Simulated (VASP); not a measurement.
CsGeBr3:

```xyz
5
Lattice="3.9693 2.2917 3.3350 -3.9693 2.2917 3.3350 0.0000 -4.5833 3.3350" Properties=species:S:1:pos:R:3 pbc="T T T"
Cs    0.0000    0.0000    0.0130
Ge    0.0000    0.0000    4.7732
Br   -1.8926   -1.0927    3.4671
Br    0.0000    2.1854    3.4671
Br    1.8926   -1.0927    3.4671
```

The cell comes from a database or a generator and needn't be the stable form of this composition.

```yaml
Program: VASP 6.6.1
Task: relaxation of cell and atoms
Functional: LDA
Potentials_or_basis: VASP PAW LDA potentials, release 64 (Cs_sv, Ge_d, Br)
Cutoff: 600 eV
k_mesh: 5 × 5 × 5
Occupations: gaussian, width 0.03 eV
Spin: no spin polarisation
```

At the start: pressure -1.9 GPa; volume 36.40 Å³/atom.

How do energy, volume and symmetry change on relaxing?

Over 19 steps the energy falls by 44.5 meV/atom and the volume is 31.10 Å³/atom (-14.6 %); space group Pm-3m (No. 221, to 0.05 Å).

The path:
```tsv
step	energy change (eV)	largest force (eV/Å)	pressure (GPa)	volume (Å³)
1	0.0000	0.1037	-1.88	182.01
2	-0.0908	0.4966	-0.62	170.98
3	-0.1012	0.6818	0.01	166.36
4	-0.1495	0.4812	0.10	162.53
5	-0.1990	0.2135	0.76	153.76
6	-0.2129	0.0526	-0.34	158.61
7	-0.2135	0.0766	-0.14	157.77
8	-0.2158	0.0708	-0.12	157.23
9	-0.2192	0.0625	0.03	155.86
10	-0.2147	0.0444	0.47	153.13
11	-0.2196	0.0589	0.16	155.22
12	-0.2206	0.0381	-0.04	155.95
13	-0.2206	0.0333	-0.10	156.17
14	-0.2215	0.0250	-0.04	155.82
15	-0.2220	0.0240	0.03	155.39
16	-0.2221	0.0242	0.06	155.22
17	-0.2223	0.0167	-0.06	155.78
18	-0.2223	0.0170	-0.04	155.76
19	-0.2225	0.0090	0.00	155.52
```

Final structure:
```
Cs Ge Br
1.0
     3.80192    2.19504    3.10587
    -3.80192    2.19504    3.10587
     0.00000   -4.39008    3.10587
Cs Ge Br
1 1 3
Cartesian
  0.0000 0.0000 0.0390
  0.0000 0.0000 4.6933
  -1.9046 -1.0996 3.1373
  0.0000 2.1993 3.1373
  1.9046 -1.0996 3.1373
```

Cost: the LDA cell relaxation behind this (5 atoms in its input) took 9.1 min of wall time on 2 MPI ranks of Intel Xeon Platinum 8488C (Sapphire Rapids). The command was `mpirun -np 2 vasp_std > vasp.out`. The host was shared with other jobs, which can slow a run.
